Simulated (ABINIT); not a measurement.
Crystal: Te2Pd (Merenskyite).

```
CELL_PARAMETERS angstrom
4.03650 0.00000 0.00000
-2.01825 3.49571 0.00000
0.00000 0.00000 5.12620
ATOMIC_POSITIONS crystal
Te 0.66667 0.33333 0.75000
Te 0.33333 0.66667 0.25000
Pd 0.00000 0.00000 0.00000
```

Base run:

```yaml
Program: ABINIT 10.8.3 (patched build)
Functional: PBEsol
Potentials_or_basis: JTH PAW PBE v2.0
Cutoff: 626 eV
k_mesh: 10 × 10 × 6
Occupations: fermi-dirac, width 0.05 eV
Spin: no spin polarisation
```

Its results: band gap on the k mesh none (metal or under the smearing width); pressure 3.4 GPa; largest force 0.845 eV/Å.

The run is repeated on the same cell with these changes: k mesh from 10 × 10 × 6 to 3 × 3 × 2. What comes out?

Band gap on the k mesh none (metal or under the smearing width); pressure 4.7 GPa; largest force 0.761 eV/Å.

Caveats: some runs use coarse meshes; the PAW data sets were made with another functional, which shifts forces and pressure a little; the cell's inner coordinates are idealised or old, which leaves forces on the atoms.

Cost: of two timed runs behind this (PBEsol single point; inputs of 3 atoms), the shorter took 33 s of wall time and the longer 3.9 min, on one thread of Arm Neoverse V2. Launch command: `abinit run.abi > log 2>&1`. The hosts were shared, so the times are rough.
